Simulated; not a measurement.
**YRh: frozen-core PAW against all-electron methods**

```
CELL_PARAMETERS angstrom
3.40700 0.00000 0.00000
0.00000 3.40700 0.00000
0.00000 0.00000 3.40700
ATOMIC_POSITIONS crystal
Y 0.50000 0.50000 0.50000
Rh 0.00000 0.00000 0.00000
```

Atoms are numbered in the order listed.

The conventional cell has a = 3.407 Å, b = 3.407 Å, c = 3.407 Å, α = 90.00°, β = 90.00°, γ = 90.00°. Y (atom 1) has 8 Rh at 2.95 Å as nearest neighbours. Rh (atom 2) has 8 Y at 2.95 Å as nearest neighbours.

The cell is COD entry 2310893, as deposited and not checked against the literature; nothing was relaxed.

All numbers are computed: DFT, PBE, PAW with the program's default frozen-core files, scalar-relativistic; DFT, PBE, all-electron LAPW, scalar-relativistic.

For PAW: a Γ-centred 11×11×11 k mesh, Fermi–Dirac smearing of 0.05 eV, cutoff 420 eV, no spin polarisation. LAPW targets a basis error of 1 meV/atom. The runs share mesh, smearing and spin set-up. Plane-wave (PAW) pressures include the program's estimate of the Pulay term.

Stress and pressure are positive in compression.

Levels count from the Fermi level.

PAW results:

```
                      quantity     PAW
                pressure (GPa)    2.67
highest filled level at Γ (eV)  -1.679
  lowest empty level at Γ (eV)   2.210
highest filled level at X (eV)  -1.343
  lowest empty level at X (eV)   0.383
highest filled level at R (eV)  -0.634
```

Question: What does all-electron LAPW give for the same quantities?

Answer: 
```json
{"quantity": "pressure (GPa)", "LAPW": "2.66"}
{"quantity": "highest filled level at Γ (eV)", "LAPW": "-1.678"}
{"quantity": "lowest empty level at Γ (eV)", "LAPW": "2.211"}
{"quantity": "highest filled level at X (eV)", "LAPW": "-1.343"}
{"quantity": "lowest empty level at X (eV)", "LAPW": "0.381"}
{"quantity": "highest filled level at R (eV)", "LAPW": "-0.634"}
```

Run times: of two timed runs behind this (inputs of 2 atoms), the shorter needed 10 s of wall time and the longer 20 s, on one thread of Arm Neoverse V2. Launch command: `dft run input.yaml --threads 1 --pin off --max-ram 2048MiB --backend cpu --events-out ev --progress --plain --runs-dir out`. The hosts were shared with other jobs. The program was a development build.
